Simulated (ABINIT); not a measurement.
Crystal: Ti2O.

```
Ti O
1.0
     2.91940    0.00000    0.00000
    -1.45970    2.52827    0.00000
     0.00000    0.00000    4.71300
Ti O
2 1
Direct
  0.33333 0.66667 0.72126
  0.66667 0.33333 0.27874
  0.00000 0.00000 0.00000
```

| Property | Result |
| --- | --- |
| Program | ABINIT 10.8.3 (patched build) |
| Task | relaxation of cell and atoms |
| Functional | PBEsol |
| Potentials or basis | JTH PAW PBE v2.0 |
| Cutoff | 626 eV |
| k mesh | 10 × 10 × 6 |
| Occupations | fermi-dirac, width 0.05 eV |
| Spin | no spin polarisation |

At the start: pressure 5.0 GPa; volume 11.60 Å³/atom.

Problem. How do energy, volume and symmetry change on relaxing?

Solution. Over 7 steps the energy falls by 34.8 meV/atom and the volume is 11.93 Å³/atom (+2.9 %); space group P-3m1 (No. 164, to 0.05 Å).

The path:
| step | energy change (eV) | largest force (eV/Å) | pressure (GPa) | volume (Å³) |
| --- | --- | --- | --- | --- |
| 1 | 0.0000 | 1.3363 | 5.02 | 34.79 |
| 2 | -0.0458 | 0.9995 | 1.69 | 35.32 |
| 3 | -0.0980 | 0.1075 | 1.37 | 35.47 |
| 4 | -0.1002 | 0.0270 | 0.68 | 35.62 |
| 5 | -0.1025 | 0.0320 | 0.09 | 35.75 |
| 6 | -0.1041 | 0.0362 | -0.11 | 35.80 |
| 7 | -0.1043 | 0.0082 | -0.11 | 35.79 |

Final structure:
```
Ti O
1.0
     2.95675    0.00000    0.00000
    -1.47838    2.56062    0.00000
     0.00000    0.00000    4.72736
Ti O
2 1
Direct
  0.33333 0.66667 0.73746
  0.66667 0.33333 0.26254
  0.00000 0.00000 0.00000
```

Caveat: the PAW data sets were made with another functional, which shifts forces and pressure a little.

The PBEsol cell relaxation behind this (3 atoms in its input) took 5.4 min on one thread of Intel Xeon 6975P-C (Granite Rapids). The command was `abinit run.abi > log 2>&1`. The host was shared with other jobs.
